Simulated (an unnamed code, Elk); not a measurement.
Band table of ScAg

```xyz
2
Lattice="3.4211 0.0000 0.0000 0.0000 3.4211 0.0000 0.0000 0.0000 3.4211" Properties=species:S:1:pos:R:3 pbc="T T T"
Sc    1.7106    1.7106    1.7106
Ag    0.0000    0.0000    0.0000
```

Atom numbers follow the list: Sc1, Ag2.

Structure from Materials Project entry mp-11237 (possibly hypothetical), not relaxed further.

Method: Elk 11.2.3 with local patches, DFT, PBE, all-electron APW+lo, Dirac cores, scalar-relativistic bands with second-variational spin-orbit coupling.

Sampling and basis: a Γ-centred 10×10×10 k mesh, Fermi–Dirac smearing of 0.0816 eV, R·Kmax = 8 on the mean sphere radius, lmax = 10, no spin polarisation; the unnamed code's LAPW agrees with Elk's plain run of this crystal in finding no gap (where the two part, Elk's levels and gaps are left out); second-variational spin–orbit splittings of p shells run somewhat low.

Path points, in fractions of the reciprocal vectors: Γ (0.000, 0.000, 0.000), X (0.000, 0.500, 0.000), M (0.500, 0.500, 0.000), R (0.500, 0.500, 0.500). Levels in eV from the Fermi level, one of each degenerate spinor pair; bands 17 to 51, counted from the lowest band of the run. The gap is zero.

```
# k(1/Å) point b17 b19 b21 b23 b25 b27 b29 b31 b33 b35 b37 b39 b41 b43 b45 b47 b49 b51
0.000 Γ -6.82 -5.75 -5.75 -4.74 -4.74 -4.46 0.53 0.53 2.63 2.63 2.67 6.07 6.46 6.46 12.60 12.60 12.86 16.50
0.306 - -6.41 -5.68 -5.59 -4.78 -4.74 -4.48 0.43 0.46 2.09 2.13 2.58 4.78 7.24 7.49 12.46 12.55 15.19 15.50
0.612 - -5.66 -5.55 -5.03 -4.77 -4.63 -4.49 -0.61 0.20 1.36 1.41 2.47 3.48 9.45 9.70 12.12 12.30 14.53 14.97
0.918 X -5.48 -5.47 -4.93 -4.79 -4.47 -3.20 -2.44 0.09 1.08 1.13 2.41 3.44 11.80 11.92 12.15 12.29 12.56 12.68
1.148 - -5.50 -5.40 -4.99 -4.86 -4.56 -2.80 -2.44 0.26 1.07 1.28 2.39 3.43 9.56 10.59 11.98 12.09 12.89 13.87
1.377 - -5.56 -5.54 -4.96 -4.85 -4.63 -2.38 -1.88 0.67 0.89 1.69 2.33 3.38 7.59 8.40 11.94 12.10 13.19 13.66
1.607 - -5.77 -5.60 -5.04 -4.94 -4.29 -2.09 -0.75 0.41 0.98 2.10 2.29 3.23 6.37 6.85 11.87 12.10 12.42 14.72
1.837 M -5.86 -5.63 -5.09 -4.99 -4.13 -1.78 -0.07 0.07 0.88 2.26 2.27 3.10 5.98 6.30 11.82 12.09 12.11 15.44
2.161 - -5.71 -5.59 -5.01 -4.90 -4.40 -2.74 -0.33 0.18 1.04 1.98 2.31 3.43 6.04 7.88 11.53 12.17 12.70 15.03
2.486 - -5.66 -5.48 -5.06 -4.86 -4.66 -4.40 0.16 0.41 1.00 1.70 2.42 4.41 5.95 9.59 11.34 12.49 14.36 16.22
2.811 - -6.36 -5.65 -5.60 -4.77 -4.76 -4.49 0.46 0.51 1.94 2.11 2.57 5.65 6.07 7.45 12.49 13.62 14.69 15.21
3.135 Γ -6.82 -5.75 -5.75 -4.74 -4.74 -4.46 0.53 0.53 2.63 2.63 2.67 6.07 6.46 6.46 12.60 12.60 12.86 16.50
3.453 - -6.37 -5.64 -5.62 -4.78 -4.76 -4.50 0.49 0.50 1.92 2.35 2.36 6.12 6.38 6.48 13.23 13.27 14.44 15.55
3.771 - -5.50 -5.42 -5.20 -4.83 -4.82 -4.49 0.48 0.50 1.33 1.74 1.76 6.04 6.16 6.40 13.01 13.10 14.30 15.29
4.090 - -5.49 -5.39 -5.01 -4.70 -4.64 -3.30 0.00 0.07 1.81 1.82 2.04 5.90 5.97 5.98 10.41 10.63 10.67 15.21
4.408 - -5.56 -5.49 -5.17 -4.30 -4.29 -1.88 -0.85 -0.76 2.65 2.65 3.93 4.63 5.93 5.94 8.51 8.69 8.69 11.08
4.726 R -5.54 -5.54 -5.20 -4.10 -4.10 -1.32 -1.16 -1.16 3.16 3.16 3.65 6.03 6.03 6.05 7.54 7.75 7.75 8.85
4.986 - -5.56 -5.51 -5.18 -4.30 -4.18 -1.58 -1.09 -0.87 2.67 2.93 4.29 4.80 5.01 6.70 7.77 8.25 9.11 10.27
5.245 - -5.58 -5.42 -5.08 -4.65 -4.45 -2.11 -1.07 -0.16 1.78 2.33 3.49 3.91 5.99 8.10 8.12 8.63 11.47 13.18
5.505 - -5.52 -5.36 -4.99 -4.81 -4.78 -2.39 -1.76 0.52 0.93 2.22 2.31 3.57 7.88 8.87 9.44 9.77 13.98 16.10
5.765 - -5.45 -5.42 -5.01 -4.88 -4.58 -2.72 -2.44 0.32 0.96 1.44 2.37 3.45 9.90 10.17 10.93 11.47 14.10 14.28
6.024 X -5.48 -5.47 -4.93 -4.79 -4.47 -3.20 -2.44 0.09 1.08 1.13 2.41 3.44 11.80 11.92 12.15 12.29 12.56 12.68
7.323 R -5.54 -5.54 -5.20 -4.10 -4.10 -1.32 -1.16 -1.16 3.16 3.16 3.65 6.03 6.03 6.05 7.54 7.75 7.75 8.85
7.629 - -5.60 -5.49 -5.17 -4.47 -4.11 -1.45 -1.04 -0.94 2.34 3.15 4.50 4.64 4.68 6.13 8.18 9.17 9.25 10.35
7.935 - -5.76 -5.48 -5.06 -5.01 -4.12 -1.70 -0.49 -0.37 1.27 3.03 3.07 3.12 5.64 6.25 10.05 11.10 11.15 13.35
8.241 M -5.86 -5.63 -5.09 -4.99 -4.13 -1.78 -0.07 0.07 0.88 2.26 2.27 3.10 5.98 6.30 11.82 12.09 12.11 15.44
```

Wall time with 2 atoms in the input: unnamed code, 18 s, on one thread (processor not recorded). The unnamed code was a development build.
